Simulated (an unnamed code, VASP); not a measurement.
## NiO in VASP and in the unnamed code

Contents of INCAR:

```
  ALGO = Normal
  EDIFF = 1E-6
  ENCUT = 520
  GGA = PE
  ISIF = 2
  ISMEAR = 0
  LASPH = T
  LCHARG = F
  LDAU = T
  LDAUJ = 0 0
  LDAUL = 2 -1
  LDAUPRINT = 1
  LDAUTYPE = 2
  LDAUU = 6.2 0
  LMAXMIX = 4
  LREAL = F
  LWAVE = F
  NBANDS = 15
  NELM = 150
  PREC = Accurate
  SIGMA = 0.05
```

Contents of KPOINTS:

```
k-points
0
Gamma
  10 10 10
```

The input POSCAR:

```
NiO
1.0
    0.0000000000      2.1338354365      2.1338354365
    2.1338354365      0.0000000000      2.1338354365
    2.1338354365      2.1338354365      0.0000000000
Ni O
1 1
Direct
    0.0000000000      0.0000000000      0.0000000000
    0.5000000000      0.5000000000      0.5000000000
```

Input for the unnamed code:

```yaml
crystal:
  lattice:
    - [0.0, 2.1338354365, 2.1338354365]
    - [2.1338354365, 0.0, 2.1338354365]
    - [2.1338354365, 2.1338354365, 0.0]
  atoms:
    - { symbol: Ni, position: [0.0, 0.0, 0.0] }
    - { symbol: O, position: [0.5, 0.5, 0.5] }
basis:
  ecutwfc: 420
  ecutrho_ratio: 4
kpoints:
  mp_grid: { grid: [10, 10, 10] }
hamiltonian:
  xc: pbe
  hubbard: { sites: [{ species: Ni, l: d, u_eff: 6.2 }] }
scf:
  occupations: { method: gaussian, width: 0.05 }
output:
  forces: true
  stress: true
  eigenvalues: true
  populations: true
  hubbard: { sites: [{ species: Ni, l: d }] }
```

Alike in both runs: task single point; functional PBE; k mesh 10 × 10 × 10; occupations gaussian, width 0.05 eV; no spin polarisation; Hubbard terms Ni d U = 6.2 eV.

|  | VASP | unnamed code |
| --- | --- | --- |
| version | VASP 6.6.1 | unnamed code |
| potentials or method | VASP PAW PBE potentials, release 64 (Ni, O) | scalar-relativistic, plane waves, PAW |
| plane-wave cutoff (eV) | 520 | 420 |
| valence electrons in the cell | 16 | 24 |

The unnamed code gave:

* gap on the k mesh at the Fermi level (eV): none
* pressure (GPa): -12.6

Question: Estimate VASP's values.

Answer: gap on the k mesh at the Fermi level (eV): none; pressure (GPa): -20.1.

The programs project onto different local orbitals, so the same U acts differently. A gap of «none» marks a metal or a gap that the smearing closes. The two sets of potentials don't hold the same shells in valence. The unnamed code warned: «filled_band_counts_differ_across_k_points».

Caveats: the run has no spin polarisation; U without spin polarisation on a metal has little footing. Spin polarisation is off, so any magnetic state and its effect on volume and gap are missing.

How long it took:

- unnamed code: 0.76 s of wall time on 4 threads of an Arm Neoverse V2, started by `dft run input.yaml --threads 4 --pin off --max-ram 7168MiB --backend cpu --events-out ev --progress --plain --runs-dir out`.

Each time is that of a single run on a shared host, so it is rough. A run may also have computed things that aren't shown. The unnamed code was a development build.
